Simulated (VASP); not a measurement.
Input of a VASP 6.6.1 run:

Contents of run.py:

```python
from ase.calculators.vasp import Vasp
from ase.dft.bandgap import bandgap
from ase.io import read

atoms = read('POSCAR')
atoms.set_initial_magnetic_moments([0.0, 4.0, 4.0, 4.0, 0.0])
calc = Vasp(
    directory='calc',
    xc='pbe',
    pp='PBE',
    setups='minimal',
    prec='Accurate',
    encut=500,
    ediff=1e-06,
    ismear=0,
    sigma=0.02,
    lreal=False,
    lasph=True,
    nelm=120,
    algo='Normal',
    isif=2,
    lwave=False,
    lcharg=False,
    ispin=2,
    lorbit=11,
    lmaxmix=4,
    kpts=[7, 7, 7],
    gamma=True,
    nbands=31,
)
atoms.calc = calc

print('energy (eV):', atoms.get_potential_energy())
print('free energy (eV):', atoms.get_potential_energy(force_consistent=True))
print('forces (eV/A):')
print(atoms.get_forces())
print('stress (eV/A^3, Voigt):', atoms.get_stress())
print('Fermi level (eV):', calc.get_fermi_level())
print('moment (muB):', atoms.get_magnetic_moment())
print('site moments (muB):', atoms.get_magnetic_moments())
gap, top, bottom = bandgap(calc)
print('band gap (eV):', gap, 'from (spin, k, band)', top, 'to', bottom)
```

The input POSCAR:

```
Mn3ZnN
1.0
    3.9020000000      0.0000000000      0.0000000000
    0.0000000000      3.9020000000      0.0000000000
    0.0000000000      0.0000000000      3.9020000000
Zn Mn N
1 3 1
Direct
    0.0000000000      0.0000000000      0.0000000000
    0.5000000000      0.5000000000      0.0000000000
    0.5000000000      0.0000000000      0.5000000000
    0.0000000000      0.5000000000      0.5000000000
    0.5000000000      0.5000000000      0.5000000000
```

Potentials or basis: VASP PAW PBE potentials, release 64 (Zn, Mn, N).

Command:

```sh
$ python run.py
```

**Question.** Estimate the site moments.

**Answer.** Zn -0.10; Mn +2.67; N -0.10 μB.

**Question.** What does it give for the pressure?

**Answer.** -3.2 GPa.

Caveat: only a ferromagnetic start was run, and an antiferromagnetic order may lie lower in energy.

Time and hardware: the PBE single point behind this (5 atoms in its input) needed 56 s of wall time on one MPI rank of Intel Xeon Platinum 8488C (Sapphire Rapids). The host was shared with other jobs, which can slow a run.
